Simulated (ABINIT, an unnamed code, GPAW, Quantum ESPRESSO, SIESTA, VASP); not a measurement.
## Sn3Se: 6 runs at one level of theory

```
Sn Se
1.0
     0.00000    3.73314    3.73314
     3.73314    0.00000    3.73314
     3.73314    3.73314    0.00000
Sn Se
3 1
Cartesian
  3.7317 3.7744 3.7167
  5.5948 5.6133 5.5962
  1.8539 1.8705 1.8583
  -0.0082 -0.0265 -0.0237
```

The cell comes from a database or a generator and needn't be the stable form of this composition.

Atoms were shifted at random by some hundredths of an Å from the given cell, which wasn't relaxed again for these runs.

Alike in all runs: task single point; functional PBEsol; k mesh 6 × 6 × 6; occupations fermi-dirac, width 0.05 eV; no spin polarisation; no spin-orbit coupling. A missing gap at this level doesn't show that the real crystal is a metal. Pressure is positive in compression and, in plane waves, holds the error of the finite cutoff.

| program and potentials | plane-wave cutoff (eV) | notes | band gap (eV) | pressure (GPa) | largest force (eV/Å) | energy over the undisturbed cell (meV/atom) |
| --- | --- | --- | --- | --- | --- | --- |
| ABINIT, PseudoDojo NC SR PBEsol v0.4.1 standard | 1170 | 14.5 valence electrons an atom on average | no gap | -3.08 | 0.136 | - |
| Quantum ESPRESSO, GBRV 1.5 PBEsol | 925 | 12 valence electrons an atom on average | no gap | -3.37 | 0.135 | 0.91 |
| SIESTA, files PseudoDojo sr-pbesol-0.4.1-standard, DZP (energy shift 0.003 Ry; two zetas on semicore shells) | - | atomic basis; 14.5 valence electrons an atom on average | no gap | -2.20 | 0.155 | 1.20 |
| GPAW, PAW data sets generated for this functional | 600 | 12 valence electrons an atom on average | no gap | -3.38 | 0.134 | 0.90 |
| unnamed code, all-electron LAPW, scalar-relativistic | - | - | ? | ? | ? | - |
| VASP, PBE PAW files Se, Sn_d, 520 eV | 520 | potentials made for PBE; 12 valence electrons an atom on average | no gap | -3.19 | 0.135 | - |

Task: Estimate from the other rows what the run with the unnamed code, all-electron LAPW, scalar-relativistic gave.

Result: No band gap; pressure -3.17 GPa; largest force 0.135 eV/Å. The other rows, which needn't bracket it: pressure -3.38 to -2.20; largest force 0.134 to 0.155; energy over the undisturbed cell 0.90 to 1.20.

How long it took:

|  | ABINIT | Quantum ESPRESSO | SIESTA | GPAW | unnamed code | VASP |
| --- | --- | --- | --- | --- | --- | --- |
| wall time | - | - | - | - | 59 s | - |
| run on | 1 thread | 2 cores (one MPI rank each) | 1 thread | 1 thread | 2 threads | 1 core |
| processor | Arm Neoverse V1 | Arm Neoverse V2 | Arm Neoverse V2 | Arm Neoverse V1 | Intel Xeon 6975P-C (Granite Rapids) | Intel Xeon Platinum 8559C (Emerald Rapids) |
| launch command | `abinit run.abi > log 2>&1` | `OMP_NUM_THREADS=1 mpirun -n 2 pw.x -nk 2 -in pw.in > pw.out` | `siesta Sn3Se.fdf > Sn3Se.out 2>&1` | `gpaw-setup -f PBEsol Se Sn; OMP_NUM_THREADS=1 python run.py` | `dft run input.yaml --threads 2 --pin off --max-ram 8192MiB --backend cpu --events-out ev --progress --plain --runs-dir out` | `mpirun -np 1 vasp_std > vasp.out` |

Each run was timed once on a shared host, so it is rough. A time includes anything else that the run computed. The unnamed code was a development build. The version of Quantum ESPRESSO was 7.5.
